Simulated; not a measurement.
## In$_{3}$GaN$_{4}$: do energies and stresses tell the same story?

Method: DFT r2SCAN, scalar-relativistic, plane waves, PAW.

Cutoff 500 eV; k points 6×6×6 on the computed 16-atom cell (Γ-centred); Gaussian smearing, width 0.01 eV; no spin polarisation.

Relaxed cell: P6_3mc, a = 6.906 Å, b = 6.906 Å, c = 5.590 Å, α = 90.00°, β = 90.00°, γ = 120.00°, 16 atoms in the primitive cell. Whether it is the stable form of this composition wasn't checked.

Energies at zero smearing and pressures from the stress tensor, at volumes with shape and atoms relaxed:
| V (Å³/atom) | E − E(first) (meV/atom) | P (GPa) |
| --- | --- | --- |
| 12.701 | 0.00 | 25.83 |
| 13.134 | -58.49 | 17.69 |
| 13.567 | -96.72 | 10.79 |
| 14.000 | -117.77 | 4.95 |
| 14.433 | -124.27 | -0.01 |
| 14.866 | -118.42 | -4.21 |
| 15.299 | -102.11 | -7.76 |
| 15.876 | -66.86 | -11.66 |

Check P = −dE/dV between neighbouring volumes, and get the bulk modulus from the pressures alone.

With 1 eV/Å³ = 160.2 GPa:
```json
{"middle V (Å³/atom)": "12.917", "−ΔE/ΔV (GPa)": "21.644", "mean P (GPa)": "21.758"}
{"middle V (Å³/atom)": "13.350", "−ΔE/ΔV (GPa)": "14.145", "mean P (GPa)": "14.241"}
{"middle V (Å³/atom)": "13.783", "−ΔE/ΔV (GPa)": "7.791", "mean P (GPa)": "7.872"}
{"middle V (Å³/atom)": "14.216", "−ΔE/ΔV (GPa)": "2.403", "mean P (GPa)": "2.471"}
{"middle V (Å³/atom)": "14.649", "−ΔE/ΔV (GPa)": "-2.165", "mean P (GPa)": "-2.106"}
{"middle V (Å³/atom)": "15.082", "−ΔE/ΔV (GPa)": "-6.034", "mean P (GPa)": "-5.984"}
{"middle V (Å³/atom)": "15.587", "−ΔE/ΔV (GPa)": "-9.784", "mean P (GPa)": "-9.710"}
```

The two differ by 0.11 GPa at most. The mean of two end pressures misses the average over a step by about ΔV² P″/12, up to 0.11 GPa here; with that taken off 0.00 GPa remains. Around V = 14.433 Å³/atom, the two neighbours give B = −V ΔP/ΔV = 14.433 × 9.16 / 0.866 = 152.6 GPa, against B0 = 151.7 GPa from the Birch–Murnaghan fit of the energies.

Cost: 9 runs of about 54 core-minutes in all, on Intel Xeon Platinum 8488C (Sapphire Rapids) (shared hosts).

Energies and stresses do tell the same story: the small excess of the mean pressure comes from the curvature of P(V), not from a conflict between the two quantities. It shrinks as the cell expands, except in the last interval, where the volume step is wider. An incomplete plane-wave basis would instead leave a Pulay offset after the curvature correction, and none is visible. The slightly larger bulk modulus from the pressures, 152.6 against 151.7 GPa, probably has a similar origin, since a central difference over a finite step overestimates the slope when the curve flattens this way.

The pressure changes ever more slowly with volume because short-range repulsion between the ion cores and bonding electrons rises steeply on compression, while stretching weakens the polar covalent metal–nitrogen bonds. The longer, softer In–N bonds should make this indium-rich nitride more compressible than GaN. The agreement establishes internal consistency, not the accuracy of the functional, whose errors enter energy and stress alike.
